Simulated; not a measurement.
**A run on WO$_{2}$ that went wrong**

Someone meant to compute WO$_{2}$ with PBE, plane waves and PAW and wrote this input.

```yaml
crystal:
  lattice:
    - [4.86, 0.0, 0.0]
    - [0.0, 4.86, 0.0]
    - [0.0, 0.0, 2.77]
  atoms:
    - { symbol: W, position: [0.0, 0.0, 0.0] }
    - { symbol: W, position: [0.5, 0.5, 0.5] }
    - { symbol: O, position: [0.3, 0.3, 0.0] }
    - { symbol: O, position: [0.2, 0.8, 0.5] }
    - { symbol: O, position: [0.7, 0.7, 0.0] }
    - { symbol: O, position: [0.8, 0.2, 0.5] }
basis:
  ecutwfc: 420
kpoints:
  mp_grid: { grid: [8, 8, 12] }
hamiltonian:
  xc: pbe
  functional: pbe
scf:
  occupations: { method: gaussian, width: 0.1 }
output:
  forces: true
  stress: true
  eigenvalues: true
```

Command:

```bash
dft run input.yaml --threads 1 --pin off --max-ram 2560MiB --backend cpu --events-out ev --progress --plain --runs-dir out
```

Output, shortened:

```text
Error: YAML parse error: error: line 19 column 3: unknown field `functional`, expected one of xc, dispersion, noncollinear_xc, pseudopotentials, hubbard, deformation_potential_offset, integrals
  --> <input>:19:3
   |
17 | hamiltonian:
18 |   xc: pbe
19 |   functional: pbe
   |   ^ unknown field `functional`, expected one of xc, dispersion, noncollinear_xc, pseudopotentials, hubbard, deformation_potential_offset, integrals
20 | scf:
21 |   occupations: { method: gaussian, width: 0.1 }
   |
```

Question: Which fault does the input hold?
A. A key that the program doesn't know
B. An SCF threshold too tight for the iterations allowed
C. Fixed occupations on a metal
D. Lattice vectors converted from bohr twice
E. No spin polarisation on a magnet

Answer: A. The parser takes only the keys that it knows. The cure is the key removed, its setting being given under the right name.

Fix:

```diff
 hamiltonian:
-  functional: pbe
```

The mended run converges, with a largest force of 3.620 eV/Å, a pressure of 20.66 GPa.

Time of the mended run: 15 s on 1 thread of Intel(R) Xeon(R) Platinum 8259CL CPU @ 2.50GHz (Skylake/Cascade Lake), with other jobs on the host, peak memory 0.65 GiB.